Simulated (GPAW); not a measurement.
The system is ZrC.

```
CELL_PARAMETERS angstrom
0.00000 2.36500 2.36500
2.36500 0.00000 2.36500
2.36500 2.36500 0.00000
ATOMIC_POSITIONS crystal
Zr 0.50000 0.50000 0.50000
C 0.00000 0.00000 0.00000
```

```yaml
Program: GPAW 26.7.0
Task: relaxation of cell and atoms
Functional: PBEsol
Dispersion: D3
Potentials_or_basis: PAW data sets generated in the run's folder for this functional
Cutoff: 800 eV
Basis: pw
k_mesh: 10 × 10 × 10
Occupations: fermi-dirac, width 0.05 eV
Spin: no spin polarisation
```

At the start: pressure -12.4 GPa; volume 13.23 Å³/atom.

Where does the relaxation end?

Over 4 steps the energy falls by 29.2 meV/atom and the volume is 12.49 Å³/atom (-5.6 %); space group Fm-3m (No. 225, to 0.05 Å).

The path:
```tsv
step	energy change (eV)	largest force (eV/Å)	pressure (GPa)	volume (Å³)
1	0.0000	0.0000	-12.45	26.46
2	-0.0363	0.0000	-8.01	25.88
3	-0.0582	0.0000	0.53	24.93
4	-0.0584	0.0000	-0.02	24.99
```

Final structure:
```
Zr C
1.0
     0.00000    2.32035    2.32035
     2.32035    0.00000    2.32035
     2.32035    2.32035    0.00000
Zr C
1 1
Direct
  0.50000 0.50000 0.50000
  0.00000 0.00000 0.00000
```

Caveat: the real-space grid changes only in steps as the cell moves; pairwise dispersion overbinds metals, which lowers pressure and volume.

The PBEsol+D3 cell relaxation behind this (2 atoms in its input) took 1.7 min (wall time) on one thread of Arm Neoverse V1. The host was shared, so the time is rough.
